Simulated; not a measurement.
LaAl2Ge2: a workflow

**The experiment.** The Crystallography Open Database holds a cell as deposited of trigonal LaAl2Ge2 (space group P-3m1), temperature not stated (2002): a, c = 4.297, 7.013 Å, 22.43 Å³/atom.

Level of theory: DFT, HSE06, scalar-relativistic, no spin polarisation; plane waves to 420 eV with PAW datasets, 6×6×4 k-mesh, Gaussian smearing of 0.05 eV. The datasets are the program's generated set soft_2.

The chain of runs began from a cell as deposited in COD, expanded in volume.

Starting cell, 1 % over the database's volume:

```cif
data_structure
_symmetry_space_group_name_H-M 'P 1'
_symmetry_Int_Tables_number 1
_cell_length_a 4.3113
_cell_length_b 4.3113
_cell_length_c 7.0363
_cell_angle_alpha 90.000
_cell_angle_beta 90.000
_cell_angle_gamma 120.000
_cell_volume 113.26
loop_
_atom_site_label
_atom_site_type_symbol
_atom_site_fract_x
_atom_site_fract_y
_atom_site_fract_z
_atom_site_occupancy
La1 La 0.00000 0.00000 0.00000 1
Al1 Al 0.33333 0.66667 0.63870 1
Al2 Al 0.66667 0.33333 0.36130 1
Ge1 Ge 0.33333 0.66667 0.27192 1
Ge2 Ge 0.66667 0.33333 0.72808 1
```

The runs in order:

```csv
run,level,k-mesh,kind,V (Å³/atom),P (GPa),E − E(final) (meV/atom),gap on the mesh (eV)
1,PBE,6×6×4,cell and atoms relaxed,22.84,-0.1,–,metal
2,HSE06,6×6×4,fixed cell,22.84,-1.2,1.7,metal
3,HSE06,6×6×4,"shape and atoms relaxed, volume fixed",22.66,-0.6,0.3,metal
4,HSE06,6×6×4,"shape and atoms relaxed, volume fixed",22.50,-0.1,0.0,metal
```

The volume is at zero pressure for this level.

The final structure (symmetry read at 0.01 Å). It takes space group P-3m1 (No. 164, trigonal). The conventional cell has a = 4.307 Å, b = 4.307 Å, c = 7.002 Å, α = 90.00°, β = 90.00°, γ = 120.00°. La (site symmetry -3m) has 6 Ge at 3.13 Å and 6 Al at 3.55 Å as nearest neighbours. Al (site symmetry 3m) is surrounded by 4 Ge at 2.57 Å. Ge (site symmetry 3m) is surrounded by 4 Al at 2.57 Å. (Neighbours are counted to 15 % beyond the shortest distance.)

```json
{"atom": "La", "site": "1a", "symmetry": "-3m.", "x": "0.0000", "y": "0.0000", "z": "0.0000"}
{"atom": "Al", "site": "2d", "symmetry": "3m.", "x": "0.3333", "y": "0.6667", "z": "0.6380"}
{"atom": "Ge", "site": "2d", "symmetry": "3m.", "x": "0.3333", "y": "0.6667", "z": "0.2711"}
```

At the final geometry the gap, band path included, is zero (metallic). The equation of state gives B0 = 74 GPa. The runs in the table took roughly 26 core-minutes.

**Why it comes out so.**

With 45 valence electrons in the calculation's cell and no magnetic order, the bands, two electrons each, can't all be full or empty: band theory demands a metal. (Only strong correlation, outside this picture, could make a Mott insulator of it.)

**Against experiment.** HSE06 gives 4.307, 7.002 Å and 22.50 Å³/atom, +0.3 % in volume (+0.1 % in length) from the database's cell. Agreement this close is partly luck: the calculation is for a static lattice, the crystal has zero-point motion and thermal expansion, roughly 0.7 to 1.9 % in volume at 300 K (room temperature assumed) by Grüneisen's rule, γ·3k_BT/(B0·V0) with γ of 1 to 2.5.

These numbers lack spin–orbit coupling. Spin polarisation wasn't tried. Pressures of hybrids are less tightly converged. For a metal under a hybrid functional this mesh is coarse.
